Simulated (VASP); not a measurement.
The system is SrCd.

```
Cd Sr
1.0
     4.00300    0.00000    0.00000
     0.00000    4.00300    0.00000
     0.00000    0.00000    4.00300
Cd Sr
1 1
Direct
  0.00000 0.00000 0.00000
  0.50000 0.50000 0.50000
```

- Program: VASP 6.6.1
- Task: single point
- Functional: PBE
- Potentials or basis: VASP PAW PBE potentials, release 64 (Cd, Sr_sv)
- Cutoff: 520 eV
- k mesh: 7 × 7 × 7
- Occupations: fermi-dirac, width 0.05 eV
- Spin: no spin polarisation

On this cell: pressure 1.7 GPa; largest force zero by symmetry; band gap on the k mesh none (metal or under the smearing width).

The same run follows on a disturbed copy (atoms moved at random, drawn with an rms of 0.05 Å):

```
CELL_PARAMETERS angstrom
4.00300 0.00000 0.00000
0.00000 4.00300 0.00000
0.00000 0.00000 4.00300
ATOMIC_POSITIONS crystal
Cd 0.98654 0.00129 0.01551
Sr 0.51597 0.50054 0.49076
```

Q: What changes?

A: The energy (extrapolated to zero smearing) moves by +12.2 meV/atom; pressure 1.8 GPa; largest force 0.322 eV/Å; band gap on the k mesh none (metal or under the smearing width).

Forces on the atoms (eV/Å):
```
Cd   0.245 -0.006 -0.208
Sr  -0.245  0.006  0.208
```

Stress tensor (GPa, compression positive):
```
 1.78 -0.01 -0.20
-0.01  1.90  0.01
-0.20  0.01  1.81
```

Timing: of two timed runs behind this (PBE single point; inputs of 2 atoms), the shorter took 16 s of wall time and the longer 1.9 min, on one MPI rank of Intel Xeon Platinum 8488C (Sapphire Rapids). Launch command: `mpirun -np 1 vasp_std > vasp.out`. The hosts were shared with other jobs.
